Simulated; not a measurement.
Crystal: CuO.

```
Cu O
1.0
    -2.34185    1.71130    0.00000
     0.85003    0.00000   -5.05787
    -2.34185   -5.13390    0.00000
Cu O
4 4
Cartesian
  -1.1500 -0.8247 -0.0030
  -3.4919 -2.5360 -0.0030
  -3.0669 -0.8247 -2.5320
  -3.0669 -4.2473 -2.5320
  -1.6834 -0.2483 -3.7964
  -1.6834 -3.6709 -3.7964
  -2.1084 0.3103 -1.2675
  -2.2756 -3.3602 -1.2432
```

Base run:

- Program: an electronic-structure code
- Functional: PBE
- Potentials or basis: built-in PAW
- Cutoff: 420 eV (not typed: the program's choice for these potentials)
- k mesh: 7 × 4 × 4
- Occupations: fermi-dirac, width 0.05 eV
- Spin: no spin polarisation

Its results: band gap on the k mesh none (metal or under the smearing width); pressure 8.9 GPa; largest force 2.632 eV/Å.

**Question.** The run is repeated on the same cell with these changes: functional from PBE to r2SCAN; cutoff from 420 eV (not typed: the program's choice for these potentials) to 500 eV (not typed: the program's choice for these potentials); k mesh from 7 × 4 × 4 to 9 × 5 × 5. What comes out?

**Answer.** Band gap on the k mesh none (metal or under the smearing width); pressure 1.9 GPa; largest force 2.584 eV/Å.

Several settings changed at once, so the effect can't be laid on one alone.

Caveats: the run has no spin polarisation; semilocal functionals often make such compounds metallic where correlation or magnetic order opens a gap, which also shifts bond lengths; forces of over 1 eV/Å show positions far from the minimum, so gaps and moduli don't describe the material at rest; the PAW data sets come from PBE, with cores solved anew for the run's functional, which leaves a small shift of forces and pressure (some runs).

Wall times with 8 atoms in the input: PBE single point, 11 s; r2SCAN band structure, 91 s. They ran on 4 threads of Arm Neoverse V1. Launch command: `dft run input.yaml --threads 4 --pin off --max-ram 11264MiB --backend cpu --events-out ev --progress --plain --runs-dir out`. Each time covers all that its run computed. The hosts were shared with other jobs. The program was a development build.
